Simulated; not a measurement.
## Optical constants of WO3

The calculation used an electronic-structure code, DFT PBEsol, scalar-relativistic, plane waves, PAW. Cutoff 420 eV, 10×10×10 k-points (Γ-centred), Gaussian smearing of 0.01 eV. No spin polarisation.

Equilibrium structure at this level:
```
W O
1.0
     3.79934    0.00000    0.00000
     0.00000    3.79934    0.00000
     0.00000    0.00000    3.79934
W O
1 3
Direct
  0.00000 0.00000 0.00000
  0.00000 0.00000 0.50000
  0.00000 0.50000 0.00000
  0.50000 0.00000 0.00000
```

Spin–orbit coupling is left out, which matters for heavy elements.

Independent-particle response (no local fields, no excitons) on a 16×16×16 mesh, broadened by 0.1 eV. Light polarised along z. The bands above those solved add 0.16 to ε₁ at zero frequency; that share is added as a constant.

**Question.** Tabulate ε₁ and ε₂ against photon energy.

**Answer.**
| E (eV) | ε₁ | ε₂ |
| --- | --- | --- |
| 0.2 | 9.47 | 0.00 |
| 0.6 | 9.82 | 0.00 |
| 1.0 | 10.72 | 0.00 |
| 1.4 | 13.18 | 0.00 |
| 1.8 | 15.74 | 11.33 |
| 2.2 | 7.86 | 9.88 |
| 2.6 | 5.93 | 8.46 |
| 3.0 | 5.02 | 7.73 |
| 3.4 | 4.24 | 7.64 |
| 3.8 | 3.47 | 7.44 |
| 4.2 | 2.59 | 7.24 |
| 4.6 | 1.83 | 7.16 |
| 5.0 | 0.88 | 7.64 |
| 5.4 | -4.65 | 5.83 |
| 5.8 | -1.97 | 1.90 |
| 6.2 | -0.71 | 0.61 |

**Question.** Where is the highest local maximum of ε₂ between 0.3 and 6 eV?

**Answer.** At 1.9 eV, where ε₂ = 11.6.

**Question.** How do the static value and the gaps compare?

**Answer.** ε₁(0) = 9.42; on the self-consistent k mesh the Kohn–Sham gap is 0.58 eV and the least direct gap 1.62 eV.

This form isn't the usual stable structure of the compound.

Cost: 1 run of about 1.2 core-minutes, on AMD EPYC 7R43 (Zen 3) (shared hosts).